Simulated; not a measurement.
(001) slab cut from the bulk of AlGaN2, 15 Å of vacuum:

```xyz
12
Lattice="3.1467 0.0000 0.0000 -1.5733 2.7251 0.0000 0.0000 0.0000 28.3288" Properties=species:S:1:pos:R:3 pbc="T T T"
Ga    1.5733    0.9084    7.5000
N     0.0000    0.0000    8.1620
Al    0.0000    0.0000   10.0600
N     1.5733    0.9084   10.6361
Ga    1.5733    0.9084   12.5964
N     0.0000    0.0000   13.2584
Al    0.0000    0.0000   15.1564
N     1.5733    0.9084   15.7325
Ga    1.5733    0.9084   17.6927
N     0.0000    0.0000   18.3548
Al    0.0000    0.0000   20.2528
N     1.5733    0.9084   20.8288
```

All numbers below come from DFT PBEsol, scalar-relativistic, plane waves, PAW. Cutoff 420 eV; k points 9×9×1 on the computed 12-atom cell (Γ-centred); Gaussian smearing, width 0.05 eV; no spin polarisation. A dipole correction removes the field between periodic images along c.

This base run converges in 20 iterations with a largest force of 2.041 eV/Å and a work function of 7.48 eV on the top face.

One setting at a time is then changed, some of them on purpose to poor values; changes count from the base run, energies are extrapolated to zero smearing, γ keeps the base's bulk energy, atoms stay where they are, and risky runs are capped at 50 to 100 iterations.

(1) What does each change do? cutoff 120 eV; vacuum of 7 Å; no preconditioner, β = 0.7; occupations fermi-dirac 0.025 eV; field of 0.1 V/Å along c; cutoff 200 eV; vacuum of 10 Å; field of -0.3 V/Å along c; n_extra_bands = 30.

Spin polarisation was left out, and a magnetic state may lie lower. In some of the runs (cutoff 120, vacuum 7, cutoff 200, vacuum 10) charge leaks into the vacuum, so their work functions can be off.

## Answers

(1)
```
                          change outcome SCF iterations  ΔE (meV/atom)  Δγ (J/m²)  Δφ top (eV) largest force (eV/Å) largest change of a force (eV/Å)
                   cutoff 120 eV  converged with warnings              32       +30161.6                                         2.668                             2.436
                   vacuum of 7 Å  converged with warnings              22           +0.4     +0.005                              2.051                             0.010
      no preconditioner, β = 0.7  converged with warnings              15            0.0      0.000                              2.041                             0.000
occupations fermi-dirac 0.025 eV                converged              20           -0.1     -0.001        -0.01                 2.051                             0.010
        field of 0.1 V/Å along c converged with warnings              37           +0.9                                         2.061                             0.021
                   cutoff 200 eV  converged with warnings              21        +3856.6                   +0.17                 2.038                             0.742
                  vacuum of 10 Å  converged with warnings              18            0.0      0.000         0.00                 2.042                             0.000
       field of -0.3 V/Å along c converged with warnings              35           -6.6                                         1.984                             0.064
              n_extra_bands = 30                converged              21            0.0      0.000         0.00                 2.041                             0.000
```

Cost: 10 runs of about 4.3 core-minutes in all, on Intel Xeon Platinum 8259CL (Skylake/Cascade Lake) (shared hosts).